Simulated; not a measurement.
The cell is a measured one (Crystallography Open Database entry 4328598); the temperature and pressure of the measurement aren't taken into account, and nothing was relaxed.

Input and log of a run on Th2N3: DFT, PBE, PAW with the program's default frozen-core files, scalar-relativistic.

```yaml
crystal:
  lattice:
    - [3.8854992611, 0.0, 0.0]
    - [-1.9427496306, 3.3649410665, 0.0]
    - [0.0, 0.0, 6.1846]
  atoms:
    - { symbol: Th, position: [0.3333333333, 0.6666666667, 0.24168] }
    - { symbol: Th, position: [0.6666666667, 0.3333333333, 0.75832] }
    - { symbol: "N", position: [0.0, 0.0, 0.0] }
    - { symbol: "N", position: [0.3333333333, 0.6666666667, 0.64973] }
    - { symbol: "N", position: [0.6666666667, 0.3333333333, 0.35027] }
kpoints:
  mp_grid: { grid: [6, 6, 4] }
  band_path:
    path:
      - [0.0, 0.0, 0.0]
      - [0.5, 0.0, 0.0]
      - [0.3333333333, 0.3333333333, 0.0]
      - [0.0, 0.0, 0.0]
      - [0.0, 0.0, 0.5]
      - [0.5, 0.0, 0.5]
      - [0.3333333333, 0.3333333333, 0.5]
      - [0.0, 0.0, 0.5]
      - [0.5, 0.0, 0.5]
    npoints: 8
scf:
  occupations: { method: fermi_dirac, width: 0.02 }
hamiltonian:
  xc: pbe
  pseudopotentials: { kind: paw }
output:
  forces: true
  stress: true
  eigenvalues: true
  efg: { contact_densities: true }
  populations: true
  bader: true
  dos: { projected: true, de: 0.2, e_range: [-14, 8] }
```

The log:

```
Th: projections on atomic orbitals take those of the free atom [Xe 4f14 5d10] 5f0 6s2 6p6 6d2 7s2, of charge +0.00 (hamiltonian.pseudopotentials.projection_atoms); the dataset's partial waves leave at most 9.8e-5 of an orbital's norm unspanned inside its sphere
Th: output.efg is read without spin–orbit coupling, which moves field gradients at and beside such atoms by some per cent and up to a factor of two; PAW files take it under magnetization.noncollinear and magnetization.spin_orbit
Engine: dft
Pseudopotentials: kind: paw
Pseudopotential: Th, paw, valence charge 12, recommended cutoff 420 eV (normal)
Pseudopotential: N, paw, valence charge 5, recommended cutoff 420 eV (normal)
Functional definition: PBE
  parameter kappa = 0.804
  parameter beta = 0.06672455060314922
  exchange = pbe_x(kappa = kappa, mu = beta*pi^2/3)
  correlation = pbe_c(beta = beta)
Crystal: 5 atoms, lattice volume = 80.860 Å³
Basis set: ecut = 420 eV, 1581 PW (Γ), exchange–correlation on 54×54×90 points (8 copies of the dense FFT grid, shifted against one another)
Bands: 25, of which v1, the nominal top of the filled ones, is band 20 counted from 1 (19 counted from 0)
Symmetry: 12 space group operations
Space group: P-3m1 (ITA 164), of the structure as read, at distance tolerance 4.3e-5 Å
k-points: 24 of 144
Non-local potential: Th, projectors of the file, l = 0: 3, l = 1: 2, l = 2: 2, l = 3: 3
Non-local potential: N, projectors of the file, l = 0: 2, l = 1: 2, l = 2: 1
PAW form: soft (Blöchl's): semilocal exchange-correlation on the pseudo side does not see the compensation charge
PAW one-centre angular grid: Th, 590 points (default); XC on 64 Gauss nodes
PAW one-centre angular grid: N, 110 points (default); XC on 64 Gauss nodes
Initial density: superposition of atomic densities (neutral atoms: chi_scale 0, normalization atom), corrected by the library's trained network
Initial wavefunctions: pseudopotential atomic-orbital guess
Functional: x = pbe(κ = 0.804, μ = 0.2195149727645171), c = pbe(β = 0.06672455060314922)
SCF iter   1: F=—  HF=-27625.960571 eV  |F-HF|=—  |Δ(HF+E_count)|=         —  Δρ=9.45e-3  dr2=7.38e-2  ethr=1.77e-3  ⟨swp⟩=5.9  Hψ=2772  notcnv=0
preconditioner: auto → Kerker (q_TF=auto, 2.416 Å⁻¹)  [metal: Δε(μ)=0.029 eV  Ē_g=11.523 eV  σ=0.020 eV  W_gap=0.31  n_scr=22 (ndim 8)  ℏωp=24.4 eV  f_vac=0.003  D(μ)=4.83/eV (n_scr^D=42)]
SCF iter   2: F=—  HF=-27625.952069 eV  |F-HF|=—  |Δ(HF+E_count)|=   8.50e-3  Δρ=4.06e-3  dr2=1.11e-2  ethr=1.89e-4  ⟨swp⟩=3.5  Hψ=1124  notcnv=0  defer=24
SCF iter   3: F=—  HF=-27625.951695 eV  |F-HF|=—  |Δ(HF+E_count)|=   3.74e-4  Δρ=1.00e-3  dr2=7.63e-4  ethr=2.85e-5  ⟨swp⟩=3.0  Hψ=978  notcnv=0  defer=24
SCF iter   4: F=—  HF=-27625.951737 eV  |F-HF|=—  |Δ(HF+E_count)|=   4.21e-5  Δρ=3.50e-4  dr2=9.31e-5  ethr=1.96e-6  ⟨swp⟩=2.0  Hψ=840  notcnv=0  defer=24
SCF iter   5: F=—  HF=-27625.951748 eV  |F-HF|=—  |Δ(HF+E_count)|=   1.13e-5  Δρ=1.02e-4  dr2=1.34e-5  ethr=2.39e-7  ⟨swp⟩=2.8  Hψ=1012  notcnv=0  defer=24
SCF iter   6: F=—  HF=-27625.951750 eV  |F-HF|=—  |Δ(HF+E_count)|=   2.11e-6  Δρ=3.05e-5  dr2=1.84e-6  ethr=3.45e-8  ⟨swp⟩=2.8  Hψ=991  notcnv=0  defer=24
SCF iter   7: F=—  HF=-27625.951751 eV  |F-HF|=—  |Δ(HF+E_count)|=   3.75e-7  Δρ=9.15e-6  dr2=1.17e-7  ethr=4.73e-9  ⟨swp⟩=2.6  Hψ=982  notcnv=0  defer=24
SCF iter   8: F=-27625.951751 eV  HF=-27625.951751 eV  |F-HF|=1.89e-9  |Δ(HF+E_count)|=   2.52e-8  Δρ=2.62e-6  dr2=1.27e-8  ethr=2.56e-10  ⟨swp⟩=10.6  Hψ=2659  notcnv=0
SCF 1 converged in 8 iterations: F = -27625.951751 eV  dr2 = 1.27e-8
  greatest PAW one-centre occupation: 0.979 electrons in one spin orbital (limit 2), on the Th atom at site 1 (counted from 0), in its partial waves of l = 0
NSCF: frozen V_eff on 65 k-points
SCF converged after 8 iterations
Free energy (F): -27625.951751 eV
Harris-Foulkes:  -27625.951751 eV  (|F-HF|=1.89e-9)
Internal energy: -27625.943601 eV  (E = F + TS)
E sigma→0 (E₀):  -27625.947676 eV
Entropy (-TS):   -0.008150 eV (-1.630 meV/atom)
Fermi energy:    13.117758 eV
--- Per-component energies (eV) ---
  E_band       = 80.992976
  E_kinetic    = 844.466006
  E_local      = -1119.035279  (includes V_loc(G=0)·N_el)
  E_nonlocal   = 456.264048
  E_hartree    = 317.646915
  E_xc         = -960.084847
  E_vxc        = -586.716721  (∫ρ·V_xc dr)
  E_paw        = -24478.248479  (= ΣΔE_a)
  E_vpaw       = -149.280210  (= ΣTr[D̂ρ^β])
  E_aug_tail   = 0.000273  (compensation charges beyond the density's cutoff)
  E_ewald      = -2686.952238
  E_smearing   = -0.008150  (= −TS)
  E_closure    = -0.000000  (closes the sum)
  Σ components = -27625.951751   (vs F -27625.951751, Δ=0.00e0)
--- Forces (eV/Å), atoms counted from 1 ---
  atom   1  Th     0.00000000    -0.00000000     0.71175021
  atom   2  Th    -0.00000000     0.00000000    -0.71175021
  atom   3  N      0.00000000    -0.00000000     0.00000000
  atom   4  N     -0.00000000     0.00000000    -0.30142169
  atom   5  N      0.00000000    -0.00000000     0.30142169
  max |Σ_I F_I| component: 1.67e-16 eV/Å
--- Stress (GPa, compression-positive) ---
        1.809570      -0.000000      -0.000000
       -0.000000       1.809570       0.000000
       -0.000000       0.000000      -1.107971
  P = ⅓ Tr σ = 0.8371 GPa (8.371 kbar)
--- PAW observables at the nuclei: V_zz in 10²¹ V/m², potentials from the cell's mean, atoms counted from 1 ---
  atom   1  Th V_zz =   +30.798654   η = 0.0000   by run symmetry: allowed
            electrostatic potential = -20421.396957 V   contact ρ = 31074718.116674 e/Å³
  atom   2  Th V_zz =   +30.798654   η = 0.0000   by run symmetry: allowed
            electrostatic potential = -20421.396957 V   contact ρ = 31074718.116674 e/Å³
  atom   3  N  V_zz =    -2.164842   η = 0.0000   by run symmetry: allowed
            electrostatic potential = -524.587023 V   contact ρ = 1417.167944 e/Å³
  atom   4  N  V_zz =    +1.401514   η = 0.0000   by run symmetry: allowed
            electrostatic potential = -524.849200 V   contact ρ = 1417.442141 e/Å³
  atom   5  N  V_zz =    +1.401514   η = 0.0000   by run symmetry: allowed
            electrostatic potential = -524.849200 V   contact ρ = 1417.442141 e/Å³
--- Band table (eV; the first three rows and the last of 24) ---
  k-point 0: bands = ["-24.1285", "-23.9977", "-4.0003", "-1.9600", "-1.9600", "-1.7131", "-1.7131", "-1.6368", "0.3733", "0.8495", "3.0822", "10.1855", "10.1855", "10.6459", "10.6459", "10.7201", "10.8052", "12.5994", "12.5994", "13.1077", "16.0632", "16.2731", "16.2731", "17.5446", "17.8404"]
  k-point 1: bands = ["-24.1102", "-24.0166", "-3.7819", "-2.2088", "-1.9253", "-1.9253", "-1.7491", "-1.7491", "0.6347", "1.2174", "2.8401", "9.9982", "9.9982", "10.1750", "10.8249", "10.8249", "11.4343", "12.6586", "12.6586", "12.7323", "16.1792", "16.3737", "16.3737", "17.4958", "17.6934"]
  k-point 2: bands = ["-24.0740", "-24.0534", "-3.3189", "-2.9220", "-1.8551", "-1.8551", "-1.8207", "-1.8207", "0.7062", "1.9651", "2.3045", "9.8767", "9.8767", "9.9847", "10.9308", "10.9308", "11.8575", "12.1839", "12.7318", "12.7318", "16.4706", "16.4706", "16.6146", "16.9339", "17.9130"]
  k-point 23: bands = ["-23.9770", "-23.9770", "-4.0885", "-4.0885", "-3.1269", "-2.6857", "-1.9934", "-1.9934", "2.1340", "2.9497", "2.9497", "10.1227", "10.1227", "11.1671", "11.6229", "11.6229", "12.5144", "12.9234", "12.9234", "13.3145", "16.3684", "16.8406", "17.0269", "17.0269", "17.6129"]
--- Löwdin populations: 5 sites ---
  site symbol       q [e]
     0     Th     11.2382
     1     Th     11.2382
     2      N      5.6011
     3      N      5.4193
     4      N      5.4193
  spilling = 0.002152 (of n_electrons = 39.000000)
--- Bader charges: 5 sites ---
  site symbol  charge [e]  shift [e]
     0     Th      2.3269     0.0009
     1     Th      2.3269     0.0009
     2      N     -1.6122     0.0000
     3      N     -1.5208     0.0009
     4      N     -1.5208     0.0009
  estimated error of the sums over rays = 3.5e-4 e
```

Time and hardware: a run of the calculation behind this (5 atoms in its input) took 35 s on 2 threads (processor not recorded). The program was a development build.
